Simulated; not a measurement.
Crystal: TlBi2.

```xyz
3
Lattice="5.7087 0.0000 0.0000 -2.8543 4.9438 0.0000 0.0000 0.0000 3.3938" Properties=species:S:1:pos:R:3 pbc="T T T"
Bi    0.0000    3.2959    1.6969
Bi    2.8543    1.6479    1.6969
Tl    0.0000    0.0000    0.0000
```

The cell is a database's computed one.

Base run:

```yaml
Program: an electronic-structure code
Functional: BLYP
Potentials_or_basis: built-in PAW
Cutoff: "420 eV (not typed: the program's choice for these potentials)"
k_mesh: 6 × 6 × 8
Occupations: fermi-dirac, width 0.05 eV
Spin: no spin polarisation
```

Its results: band gap on the k mesh none (metal or under the smearing width); pressure 4.4 GPa.

**Question.** After a change of settings the same cell gave: band gap on the k mesh none (metal or under the smearing width); pressure 0.8 GPa. Which change was it?
A. functional from BLYP to PBE; occupations from fermi-dirac, width 0.05 eV to gaussian, width 0.012 eV
B. functional from BLYP to RPBE
C. functional from BLYP to revPBE

**Answer.** A.

Caveats: spin-orbit coupling is left out, which moves the levels of the heavy elements; the PAW data sets come from PBE, with cores solved anew for the run's functional, which leaves a small shift of forces and pressure (some runs).

Timing: 5 timed runs behind this (inputs of 3 atoms) needed 11 to 38 s of wall time each (median 15 s), on 1 to 2 threads of Intel Xeon at 2.3 GHz or Intel Xeon at 2.5 GHz (Skylake/Cascade Lake). Of these: PBE single point, 11 s on 2 threads; revPBE band structure, 20 s on one thread. This isn't a like-for-like benchmark. The hosts were shared, so the times are rough. The program was a development build.
